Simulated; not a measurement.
Bulk crystal (WO2) after relaxation:

```cif
data_structure
_symmetry_space_group_name_H-M 'P4_2/mnm'
_symmetry_Int_Tables_number 136
_cell_length_a 4.9552
_cell_length_b 4.9552
_cell_length_c 2.6697
_cell_angle_alpha 90.000
_cell_angle_beta 90.000
_cell_angle_gamma 90.000
_cell_volume 65.55
loop_
_atom_site_label
_atom_site_type_symbol
_atom_site_symmetry_multiplicity
_atom_site_Wyckoff_symbol
_atom_site_fract_x
_atom_site_fract_y
_atom_site_fract_z
_atom_site_occupancy
W1 W 2 a 0.00000 0.00000 0.00000 1
O1 O 4 f 0.28032 0.28032 0.00000 1
```

Miller indices refer to the conventional cell of P4_2/mnm (No. 136), a = 4.955 Å, b = 4.955 Å, c = 2.670 Å, α = 90.00°, β = 90.00°, γ = 90.00°.

All numbers below come from DFT PBEsol, scalar-relativistic, plane waves, PAW. Cutoff 420 eV, Gaussian smearing of 0.10 eV, no spin polarisation. A dipole correction acts along the normal.

A relaxed slab with low-index faces, about a nanometre thick, has these properties:

```json
{
 "Surface energy (mean of both faces)": "3.25 J/m²",
 "Work function": "5.13 eV (top), 7.10 eV (bottom)",
 "Dipole of the slab along +c, per cell": "0.14 e·Å"
}
```

(1) Which low-index plane was cut, and which atoms end it?

Spin-orbit coupling is left out, which matters for the bands of heavy elements. Spin polarisation was left out, and a magnetic state may lie lower.

## Answers

(1) The (100) plane, with W in the top plane and O in the bottom one as cut, before relaxation. The planes from bottom to top: O, O, W, O, O, W, O, O, W, O, O, W, O, O, W, O, O, W.

Wall times, where recorded: PBEsol cell relaxation (6 atoms), 6.4 s on 4 threads of AMD EPYC 9R45 (Zen 5); PBEsol single point (2 runs, 6 to 18 atoms), 4.4 s to 1.8 min each on 2 threads of Arm Neoverse V1; PBEsol relaxation (18 atoms), 12 min on 2 threads of Arm Neoverse V1. This isn't a like-for-like benchmark. The hosts were shared, so the times are rough. The program was a development build.
